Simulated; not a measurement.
## Point defect: Ti on a Ba site in BaS

All numbers below come from DFT PBE, scalar-relativistic, plane waves, PAW. Run with 420 eV cutoff, 2×2×2 k-mesh, shifted by half a step, Gaussian smearing of 0.01 eV, collinear spin.

Host crystal, relaxed:

```
CELL_PARAMETERS angstrom
0.00000 3.21426 3.21426
3.21426 0.00000 3.21426
3.21426 3.21426 0.00000
ATOMIC_POSITIONS crystal
Ba 0.00000 0.00000 0.00000
S 0.50000 0.50000 0.50000
```

Supercell of 32 atoms, rows in host cell vectors: 3 -1 -1; -1 3 -1; -1 -1 3. Atoms relax at the host's cell, keeping the symmetry that the supercell leaves at the site. The cell is small, so energies carry finite-size errors of tenths of an eV. The host's Kohn–Sham gap is 2.23 eV. Atoms are taken from and returned to the elements' standard states. Charged cells are corrected for image charges with the computed static dielectric tensor (mean 15.3) and aligned with the host's potential at far atoms (alignment terms reach 0.35 eV; the program doubts the alignment in some charges, where it is up to 0.35 eV). No band-filling term is added, and the Fermi level counts from the host's valence band top.

Spin-orbit coupling is left out, which matters for the bands and energies of heavy elements.

Defect: Ti on a Ba site at (0.000, 0.000, 0.000) of the host cell.

Q: What is the formation energy of the neutral defect?

A: 4.19 eV.

Q: Does the neutral defect carry a moment, and how do its surroundings relax?

A: It changes the cell's moment by 2.00 μB. The nearest neighbours before are 6 S at 3.21 Å; after relaxation the atoms near the site are 6 S at 2.89 Å; the largest move is 0.32 Å.

Q: Charges +1, 0, -1 were computed. Which is stable where in the gap?

A: Among the charges computed the stable one is +1 at the valence band top, changing to 0 at 1.96 eV. In charge -1 the extra carrier would gain by moving to a band edge of the host, so it isn't bound in the gap. In charge +1, 0 the cell has partly filled bands: a level of the defect may be part filled, the carrier may sit in the host's bands, or levels may cross between the k points, so transitions that involve it are doubtful. Levels between neighbouring charges: (+1/0) 1.96 eV, (0/-1) 2.41 eV.

Cost: 7 of the runs behind this took 3.5 s to 2.2 min of wall time each (median 25 s), on 1 to 10 threads of various Arm Neoverse and Intel Xeon processors (where recorded). Among them: PBE single point, 7.5 s on 4 threads; PBE relaxation (3 runs), 1.9 to 2.2 min each on 4 threads. Launch command of the longest: `dft run input.yaml --threads 4 --pin off --max-ram 6144MiB --backend cpu --events-out ev --progress --plain --runs-dir out`. This isn't a like-for-like benchmark. Some machines were shared, so the times are rough. The program was a development build.
